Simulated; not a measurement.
## RuCl₃: reading a single point

```yaml
crystal:
  lattice:
    - [6.16653, 0.00000, 0.00000]
    - [-3.08327, 5.34037, 0.00000]
    - [0.00000, 0.00000, 5.69133]
  atoms:
    - { symbol: Cl, position: [0.31000, 0.00000, 0.25000] }
    - { symbol: Cl, position: [0.31000, 0.31000, 0.75000] }
    - { symbol: Cl, position: [0.00000, 0.31000, 0.25000] }
    - { symbol: Cl, position: [0.69000, 0.00000, 0.75000] }
    - { symbol: Cl, position: [0.69000, 0.69000, 0.25000] }
    - { symbol: Cl, position: [0.00000, 0.69000, 0.75000] }
    - { symbol: Ru, position: [0.00000, 0.00000, 0.00000] }
    - { symbol: Ru, position: [0.00000, 0.00000, 0.50000] }
```

Level: r2SCAN, spin-orbit coupling; 500 eV; 4×4×3 (shifted by 0, 0, 0.5 steps) mesh; fermi-dirac occupations (width 0.1 eV); the program, fixed geometry.

The state carries no moments; the state need not be the lowest.

(1) Is it stable against the elements?

(2) Is there a gap?

(3) Which element gives electrons and which takes them?

(4) Which atom feels the largest force, and which way?

(5) What does the stress say?

Origin: a database entry at a rescaled volume. Caveats: correlation that this level lacks may open a gap in such a compound; the k mesh is coarse if the cell is a metal.

Results:

(1) -0.77 eV an atom against the elements' usual phases (free molecules for gases, crystals otherwise, with no correction for O₂ or N₂), so it is bound against them; other compounds may still compete. Relaxing would lower it.

(2) It is a metal, with about 4.5 states/eV a cell as the mean within 0.25 eV of the Fermi level, mostly Ru d (61 %) and Cl p (38 %).

(3) Bader charges in e: Ru +1.14, Cl -0.38. In the mean Ru gives up most and Cl takes most.

(4) The largest is on Cl1 (and as large on other atoms): 0.45 eV/Å, components (-0.45, 0.00, 0.00). It makes 37° with the line to a nearest neighbour, Ru7 at 2.38 Å, pointing towards it.

(5) The pressure is -2.0 GPa (compression positive), so with the atoms held at these fractions the cell would first shrink. The principal stresses -2.8, -1.6, -1.6 GPa differ, so its shape would change too.

Timing: the run behind this (8 atoms in its input) needed 1.8 min of wall time on 4 threads (processor not recorded). The program was a development build.
